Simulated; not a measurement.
The system is BN.

```
N B
1.0
     0.00000    1.81300    1.81300
     1.81300    0.00000    1.81300
     1.81300    1.81300    0.00000
N B
1 1
Direct
  0.25000 0.25000 0.25000
  0.00000 0.00000 0.00000
```

The cell is a database's computed one.

Base run:

```yaml
Program: an electronic-structure code
Functional: revPBE
Potentials_or_basis: all-electron LAPW, scalar-relativistic
Cutoff: 445 eV
Density_cutoff: 1779 eV
Basis_error_allowed: 0.001 eV/atom
k_mesh: 13 × 13 × 13
Occupations: fermi-dirac, width 0.05 eV
Spin: no spin polarisation
```

Its results: band gap on the k mesh 4.55 eV, indirect (least direct gap 8.83 eV); pressure 4.0 GPa.

Task: After a change of settings the same cell gave: band gap on the k mesh 5.05 eV, indirect (least direct gap 9.50 eV); pressure -5.1 GPa. Which change was it?
A. functional from revPBE to RPBE
B. functional from revPBE to r2SCAN
C. functional from revPBE to LDA
D. functional from revPBE to PBE; occupations from fermi-dirac, width 0.05 eV to gaussian, width 0.017 eV

Result: B.

r2SCAN gives the wider gap, since meta-GGAs in the generalised Kohn-Sham scheme recover part of the derivative discontinuity.

Not every run made on this cell is shown here.

Wall time of the runs with 2 atoms in the input: LDA band structure, 8 s; PBE single point, 9.4 s; r2SCAN band structure, 9.9 s; RPBE band structure, 10 s; revPBE band structure, 10 s. They ran on one thread of various Arm Neoverse and Intel Xeon processors. This isn't a like-for-like benchmark. The hosts were shared, and the program was a development build.
